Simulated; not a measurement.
The system is InTe.

```xyz
2
Lattice="0.0000 3.0800 3.0800 3.0800 0.0000 3.0800 3.0800 3.0800 0.0000" Properties=species:S:1:pos:R:3 pbc="T T T"
Te    3.0800    3.0800    3.0800
In    0.0000    0.0000    0.0000
```

Program: an electronic-structure code. Alike in all runs: potentials or basis built-in PAW; no spin polarisation; cell as given; cutoff (eV) 420.

Order these runs on this cell by their pressure, lowest first.
A. level RPBE; k mesh 8 × 8 × 8; smearing gaussian 0.1 eV; mesh quality not flagged
B. level HSE06; k mesh 4 × 4 × 4; smearing fermi-dirac 0.05 eV; points for each segment of the path 4; mesh quality coarse
C. level LDA; k mesh 8 × 8 × 8; smearing gaussian 0.1 eV; mesh quality not flagged

C (-1.3 GPa), B (0.8 GPa), A (4.7 GPa).

Caveats: some runs use coarse meshes; the PAW data sets come from PBE, with cores solved anew for the run's functional, which leaves a small shift of forces and pressure; the thresholds are loose for stress (some runs).

Time and hardware: 3 timed runs behind this (inputs of 2 atoms) took 0.81 to 81 s of wall time each, on 2 threads of Intel Xeon Platinum 8488C (Sapphire Rapids). The hosts were shared, and the program was a development build.
